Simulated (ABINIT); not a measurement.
Crystal: TiPd.

```
CELL_PARAMETERS angstrom
3.18000 0.00000 0.00000
0.00000 3.18000 0.00000
0.00000 0.00000 3.18000
ATOMIC_POSITIONS crystal
Pd 0.00000 0.00000 0.00000
Ti 0.50000 0.50000 0.50000
```

Base run:

```yaml
Program: ABINIT 10.8.3 (patched build)
Functional: r2SCAN
Potentials_or_basis: JTH PAW PBE v2.0
Cutoff: 762 eV
k_mesh: 10 × 10 × 10
Occupations: fermi-dirac, width 0.05 eV
Spin: no spin polarisation
```

Its results: band gap on the k mesh none (metal or under the smearing width); pressure -1.4 GPa.

Task: After a change of settings the same cell gave: band gap on the k mesh none (metal or under the smearing width); pressure -2.8 GPa. Which change was it?
A. functional from r2SCAN to PBEsol; cutoff from 762 eV to 626 eV; fine-grid cutoff from 1360.57 eV to 1224.51 eV
B. k mesh from 10 × 10 × 10 to 3 × 3 × 3
C. k mesh from 10 × 10 × 10 to 5 × 5 × 5

Result: B.

Caveats: some runs use coarse meshes; the PAW data sets were made with another functional, which shifts forces and pressure a little.

Wall-clock times with 2 atoms in the input: PBEsol single point, 2.1 min; r2SCAN single point (3 runs), 72 s to 8.7 min each. They ran on one thread of Arm Neoverse N1. Launch command: `abinit run.abi > log 2>&1`. Each time covers all that its run computed. The hosts were shared with other jobs, which can slow a run.
